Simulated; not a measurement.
# What a change of settings does to a run on ZrIr

The cell is COD entry 1523583, as deposited and not checked against the literature; nothing was relaxed.

First run: DFT, PBE, all-electron LAPW, scalar-relativistic.

Command: `dft run input.yaml --threads 1 --pin off --max-ram 2048MiB --backend cpu --events-out ev --progress --plain --runs-dir out` The run took 37 s on 1 thread of Arm Neoverse V1, on a shared host, peak memory 0.47 GiB.

```yaml
crystal:
  lattice:
    - [3.318, 0.0, 0.0]
    - [0.0, 3.318, 0.0]
    - [0.0, 0.0, 3.318]
  atoms:
    - { symbol: Zr, position: [0.5, 0.5, 0.5] }
    - { symbol: Ir, position: [0.0, 0.0, 0.0] }
kpoints:
  mp_grid: { grid: [10, 10, 10] }
scf:
  occupations: { method: fermi_dirac, width: 0.28 }
hamiltonian:
  xc: pbe
  pseudopotentials: { kind: all_electron, lapw: { basis_error: 0.00025 } }
output:
  forces: true
  stress: true
  eigenvalues: true
```

Result: converged; pressure -1.26 GPa; 11 SCF iterations.

Spin polarisation is left out, and whether a magnetic state lies lower isn't shown here.

No spin–orbit coupling, which matters for the heavy atoms here.

The input is then changed:

```diff
@@ -10,5 +10,7 @@
   mp_grid: { grid: [10, 10, 10] }
 scf:
-  occupations: { method: fermi_dirac, width: 0.28 }
+  occupations: { method: cold, width: 0.005 }
+  convergence: { dr2_threshold: 1.0e-11 }
+  mixing: { preconditioner: kerker_dos }
 hamiltonian:
   xc: pbe
```

Q: What does the second run give?

A: It converged; energy at zero smearing +6.8 meV/atom from the first run; pressure -2.26 GPa; 23 SCF iterations.

The results part of its log:

```
SCF 1 converged in 23 iterations: F = -582954.656746 eV  dr2 = 4.87e-12
the search or the solves at the SCF's close seem to have found levels that the self-consistency loop had missed (the run counts 1). By its estimate they hold under 1e-12 electrons; where the run keeps them, the occupations were computed again with them
SCF converged after 23 iterations
Stability not checked: this state was not tested for a lower state beside it, because cold or Methfessel-Paxton smearing, or corrected tetrahedra, fill the levels in a way that the test cannot read (fill_not_monotonic; see scf.lower_state_search)
Free energy (F): -582954.656746 eV
Harris-Foulkes:  -582954.656746 eV  (|F-HF|=1.16e-10)
Internal energy: -582954.656794 eV  (E = F + TS)
E sigma→0 (E₀):  -582954.656762 eV
Entropy (-TS):   0.000048 eV (0.024 meV/atom)
Fermi energy:    22.667321 eV
--- Per-component energies (eV) ---
  E_band       = -7186.519930
  E_kinetic    = 649975.197588
  E_xc         = -12586.391637
  E_electrostatic = -1220343.462745  (all electrons and nuclei)
  E_smearing   = 0.000048  (= −TS)
  E_closure    = 0.000000  (closes the sum)
  E_atoms      = -582936.554751  (free atoms, spherical and without spin; not in F)
  Σ components = -582954.656746   (vs F -582954.656746, Δ=0.00e0)
  Basis errors (estimates in eV, not in F): energy 6.0e-5 per atom: plane waves 4.8e-5 (2.5e-5 summed), levels above the bands 0.0e0, relativity 1.1e-8, radial functions 1.1e-5, core shells 2.1e-8; eigenvalues (radial functions only) 1.0e-6; not estimated: angular momenta, meshes, grids; target (lapw.basis_error) 2.5e-4; muffin-tin radii Zr 1.385 Å, Ir 1.488 Å
--- Forces (eV/Å), atoms counted from 1 ---
  atom   1  Zr    -0.00000000     0.00000000     0.00000000
  atom   2  Ir    -0.00000000     0.00000000    -0.00000000
  max |Σ_I F_I| component: 9.66e-30 eV/Å
--- Stress (GPa, compression-positive) ---
       -2.255010       0.000000       0.000000
        0.000000      -2.255010       0.000000
        0.000000       0.000000      -2.255010
  P = ⅓ Tr σ = -2.2550 GPa (-22.550 kbar)
--- Band table (eV; the first three rows and the last of 56) ---
  k-point 0: bands = ["-376.7626", "-289.6436", "-289.6436", "-289.6436", "-262.2813", "-262.2813", "-262.2584", "-262.2584", "-262.2584", "-146.8070", "-146.8070", "-146.8014", "-146.8014", "-146.8014", "-69.5483", "-33.9454", "-33.9454", "-33.9454", "-33.9330", "-33.9330", "-33.9330", "-33.9179", "-26.7840", "-26.4235", "-26.4235", "-26.4235", "-4.6364", "-4.6364", "-4.6364", "14.4653", "17.2973", "17.2973", "20.2371", "20.2371", "20.2371", "23.9070", "23.9070", "26.8072", "26.8072", "26.8072", "29.8279", "29.8279", "29.8279"]
  k-point 1: bands = ["-376.7626", "-289.6436", "-289.6436", "-289.6436", "-262.2813", "-262.2813", "-262.2584", "-262.2584", "-262.2584", "-146.8070", "-146.8070", "-146.8014", "-146.8014", "-146.8014", "-69.5482", "-33.9455", "-33.9454", "-33.9454", "-33.9330", "-33.9330", "-33.9330", "-33.9179", "-26.7931", "-26.4231", "-26.4231", "-26.4152", "-4.6784", "-4.6347", "-4.6347", "14.6672", "17.3877", "17.4457", "20.2141", "20.2141", "20.2905", "23.6840", "23.9809", "26.1167", "26.1167", "26.6787", "29.1539", "30.7374", "30.7374"]
  k-point 2: bands = ["-376.7626", "-289.6436", "-289.6436", "-289.6436", "-262.2813", "-262.2813", "-262.2584", "-262.2584", "-262.2584", "-146.8070", "-146.8070", "-146.8014", "-146.8014", "-146.8014", "-69.5479", "-33.9456", "-33.9454", "-33.9454", "-33.9331", "-33.9330", "-33.9330", "-33.9179", "-26.8153", "-26.4219", "-26.4219", "-26.3950", "-4.7868", "-4.6302", "-4.6302", "15.2441", "17.6500", "17.8410", "20.1632", "20.1632", "20.4386", "23.0936", "24.0903", "24.9877", "24.9877", "26.3402", "27.8637", "32.5224", "32.5224"]
  k-point 55: bands = ["-376.7626", "-289.6436", "-289.6436", "-289.6436", "-262.2813", "-262.2813", "-262.2584", "-262.2584", "-262.2584", "-146.8069", "-146.8069", "-146.8014", "-146.8014", "-146.8014", "-69.5451", "-33.9457", "-33.9457", "-33.9457", "-33.9328", "-33.9328", "-33.9328", "-33.9181", "-26.6895", "-26.4602", "-26.4602", "-26.4602", "-4.9596", "-4.9596", "-4.9596", "19.0781", "19.0781", "19.0781", "20.1777", "20.1777", "20.1777", "21.9974", "21.9974", "25.3693", "27.0920", "27.0920", "32.0215", "32.0215", "32.0215"]
```
